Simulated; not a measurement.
## CrB: the effect of fixed moment

The system is CrB.

```
Cr B
1.0
     1.48450   -3.92900    0.00000
     1.48450    3.92900    0.00000
     0.00000    0.00000    2.93200
Cr B
2 2
Direct
  0.14450 0.85550 0.25000
  0.85550 0.14450 0.75000
  0.43500 0.56500 0.25000
  0.56500 0.43500 0.75000
```

Alike in all runs:

| Item | Value |
| --- | --- |
| Program | unnamed code |
| Task | single point |
| Functional | PBEsol |
| Potentials or basis | built-in PAW |
| Cutoff | 420 eV (not typed: the program's choice for these potentials) |
| k mesh | 8 × 8 × 8 |
| Occupations | fermi-dirac, width 0.05 eV |

```csv
fixed moment,spin,starting moments,energy over the lowest run (meV/atom),pressure (GPa),largest force (eV/Å)
0,"collinear spin, program default start",-,0.0,-14.2,0.02
1.5,"collinear spin, ferromagnetic start","[0.75, 0.75, 0.0, 0.0] μB",35.2,-11.2,0.19
3,"collinear spin, ferromagnetic start","[1.5, 1.5, 0.0, 0.0] μB",187.4,-1.5,0.40
4.5,"collinear spin, ferromagnetic start","[2.25, 2.25, 0.0, 0.0] μB",451.6,13.8,0.66
6,"collinear spin, ferromagnetic start","[3.0, 3.0, 0.0, 0.0] μB",808.2,32.3,0.60
7.5,"collinear spin, ferromagnetic start","[3.75, 3.75, 0.0, 0.0] μB",1364.7,53.7,1.24
9,"collinear spin, ferromagnetic start","[4.5, 4.5, 0.0, 0.0] μB",?,?,?
12,"collinear spin, ferromagnetic start","[6.0, 6.0, 0.0, 0.0] μB",4778.1,137.4,2.34
```

Q: What does the run with fixed moment 9 give?

A: Energy over the lowest run 2229.9 meV/atom; pressure 78.4 GPa; largest force 2.10 eV/Å.

Worked out: A parabola through the other rows of the energy over the lowest run, of slope 647 meV/atom per unit of fixed moment there, gives 2394.0 meV/atom, against the run's 2229.9. A parabola through the other rows of the pressure, of slope 17.8 GPa per unit of fixed moment there, gives 77.2 GPa, against the run's 78.4. A parabola through the other rows of the largest force, of slope 0.252 eV/Å per unit of fixed moment there, gives 1.49 eV/Å, against the run's 2.10.

Caveats: the total moment is fixed, so each spin has its own Fermi level; the PAW data sets come from PBE, with cores solved anew for the run's functional, which leaves a small shift of forces and pressure; the thresholds are loose for stress; the pressure on the cell as given is tens of GPa (some runs); forces of over 1 eV/Å show positions far from the minimum, so gaps and moduli don't describe the material at rest (some runs).

Timing: 8 timed runs behind this (PBEsol single point; inputs of 4 atoms) took 5.8 to 19 s of wall time each (median 13 s), on 2 threads of Intel Xeon at 2.5 GHz (Skylake/Cascade Lake). Launch command: `dft run input.yaml --threads 2 --pin off --max-ram 5632MiB --backend cpu --events-out ev --progress --plain --runs-dir out`. The hosts were shared, and the program was a development build.
